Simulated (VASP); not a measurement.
TaRu:

```
Ta Ru
1.0
     3.05300    0.00000    0.00000
     0.00000    3.05300    0.00000
     0.00000    0.00000    3.38900
Ta Ru
1 1
Direct
  0.50000 0.50000 0.50000
  0.00000 0.00000 0.00000
```

| Quantity | Value |
| --- | --- |
| Program | VASP 6.6.1 |
| Task | single point |
| Functional | PBE |
| Potentials or basis | VASP PAW PBE potentials, release 64 (Ta_pv, Ru_pv) |
| Cutoff | 520 eV |
| k mesh | 9 × 9 × 8 |
| Occupations | fermi-dirac, width 0.05 eV |
| Spin | no spin polarisation |

On this cell: pressure 3.4 GPa; largest force under 0.003 eV/Å; band gap on the k mesh none (metal or under the smearing width).

The same run follows on a disturbed copy (atoms moved at random, drawn with an rms of 0.05 Å):

```xyz
2
Lattice="3.0530 0.0000 0.0000 0.0000 3.0530 0.0000 0.0000 0.0000 3.3890" Properties=species:S:1:pos:R:3 pbc="T T T"
Ta    1.5321    1.5535    1.6426
Ru    0.0031   -0.0203   -0.0122
```

**Question.** What changes?

**Answer.** The energy (extrapolated to zero smearing) moves by +5.1 meV/atom; pressure 3.7 GPa; largest force 0.336 eV/Å; band gap on the k mesh none (metal or under the smearing width).

Forces on the atoms (eV/Å):
```
Ta  -0.014 -0.257  0.216
Ru   0.014  0.257 -0.216
```

Stress tensor (GPa, compression positive):
```
 3.53  0.01  0.00
 0.01  3.35 -0.04
 0.00 -0.04  4.15
```

Time and hardware: of two timed runs behind this (PBE single point; inputs of 2 atoms), the shorter needed 34 s of wall time and the longer 1.8 min, on one MPI rank of Intel Xeon Platinum 8488C (Sapphire Rapids). Launch command: `mpirun -np 1 vasp_std > vasp.out`. The hosts were shared with other jobs.
